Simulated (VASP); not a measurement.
# Find the fault: Si, quasiparticle self-consistent GW on PBE

Si, Fd-3m (no. 227), 2 atoms in the cell. PBE, GW; PAW potentials Si_GW (PBE set).

The run ends normally, but its results are wrong: quasiparticle gap at the zone centre 9.17 in place of 4.31 eV; correction of the gap between the band edges on the mesh 6.39 in place of 1.55 eV.

The input:

INCAR.step1:
```
SYSTEM = Si
PREC = Accurate ; ENCUT = 300
ISMEAR = 0 ; SIGMA = 0.05
LASPH = .TRUE. ; LREAL = .FALSE.
GGA = PE ; ALGO = Normal
EDIFF = 1E-8 ; NELM = 150
LWAVE = .TRUE. ; LCHARG = .FALSE.
```

INCAR.step2, as INCAR.step1 but for:
```
- ALGO = Normal
- NELM = 150
+ ALGO = Exact
+ NELM = 1
+ ISTART = 1
+ NBANDS = 136
```

INCAR.step3:
```
SYSTEM = Si
PREC = Accurate ; ENCUT = 300
ISMEAR = 0 ; SIGMA = 0.05
LASPH = .TRUE. ; LREAL = .FALSE.
GGA = PE ; ALGO = QPGW
NBANDS = 136 ; NBANDSGW = 12
ENCUTGW = 130 ; NOMEGA = 48
PRECFOCK = Fast ; ISTART = 1
LWAVE = .FALSE. ; LCHARG = .FALSE.
NELMGW = 4
```

KPOINTS:
```
k-points
0
Gamma
  2 2 2
```

POSCAR:
```
Si
1.0
    0.0000000000      2.7218511865      2.7218511865
    2.7218511865      0.0000000000      2.7218511865
    2.7218511865      2.7218511865      0.0000000000
Si
2
Direct
    0.5000000000      0.5000000000      0.5000000000
    0.7500000000      0.7500000000      0.7500000000
```

Commands (each step's output is kept before the next begins):
```
cat potpaw_PBE.64/Si_GW/POTCAR > POTCAR
cp INCAR.step1 INCAR
mpirun -np 4 vasp_std > vasp.out
cp INCAR.step2 INCAR
mpirun -np 4 vasp_std > vasp.out
cp INCAR.step3 INCAR
mpirun -np 4 vasp_std > vasp.out
```

## Answer

Cause: no long-wave limit (WAVEDER missing). LOPTICS writes the orbitals' derivatives to WAVEDER, and the screening at long wavelengths is built from them.

Changes that mend it:
```
(step 2)
+ LOPTICS = True
(step 3)
+ LOPTICS = True
+ LPEAD = True
```

The working inputs serve as the yardstick here. Their own meshes and cutoffs needn't be converged.

Cost: 3 timed runs behind this (inputs of 2 atoms) took 19 s to 16 min of wall time each, on 4 MPI ranks of AMD EPYC 9R14 (Zen 4). Of these: PBE relaxation, 16 min. The hosts were shared, so the times are rough.
